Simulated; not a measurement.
Crystal: NbRu.

```xyz
2
Lattice="3.0000 0.0000 0.0000 0.0000 3.0000 0.0000 0.0000 0.0000 3.3800" Properties=species:S:1:pos:R:3 pbc="T T T"
Ru    1.5000    1.5000    1.6900
Nb    0.0000    0.0000    0.0000
```

```yaml
Program: an electronic-structure code
Task: relaxation of cell and atoms
Functional: PBEsol0
Potentials_or_basis: built-in PAW
Cutoff: "420 eV (not typed: the program's choice for these potentials)"
k_mesh: 5 × 5 × 4
Occupations: fermi-dirac, width 0.05 eV
Spin: no spin polarisation
```

At the start: volume 15.21 Å³/atom.

**Question.** Where does the relaxation end?

**Answer.** It ends after 6 steps and the volume is 15.18 Å³/atom (-0.2 %); space group P4/mmm (No. 123, to 0.05 Å).

Step by step:
```tsv
step	energy change (eV)	largest force (eV/Å)	volume (Å³)
1	0.0000	0.0000	30.42
2	-0.0088	0.0000	30.44
3	-0.0091	0.0000	30.35
4	-0.0090	0.0000	30.35
5	-0.0090	0.0000	30.36
6	-0.0090	0.0000	30.36
```

Final structure:
```
CELL_PARAMETERS angstrom
2.97793 0.00000 0.00000
0.00000 2.97793 0.00000
0.00000 0.00000 3.42331
ATOMIC_POSITIONS crystal
Ru 0.50000 0.50000 0.50000
Nb 0.00000 0.00000 0.00000
```

Caveat: the k mesh is coarse (spacing up to 0.46 Å⁻¹), so the values aren't converged, least of all with exact exchange; the plane-wave basis is chosen anew once the cell has moved, so the energies of steps on either side of that aren't comparable; the PAW data sets come from PBE, with cores solved anew for the run's functional, which leaves a small shift of forces and pressure.

Cost: the PBEsol0 cell relaxation behind this (2 atoms in its input) took 46 s on one NVIDIA H100 GPU, with 2 threads of AMD EPYC 7R13 (Zen 3). The host was shared, and the program was a development build.
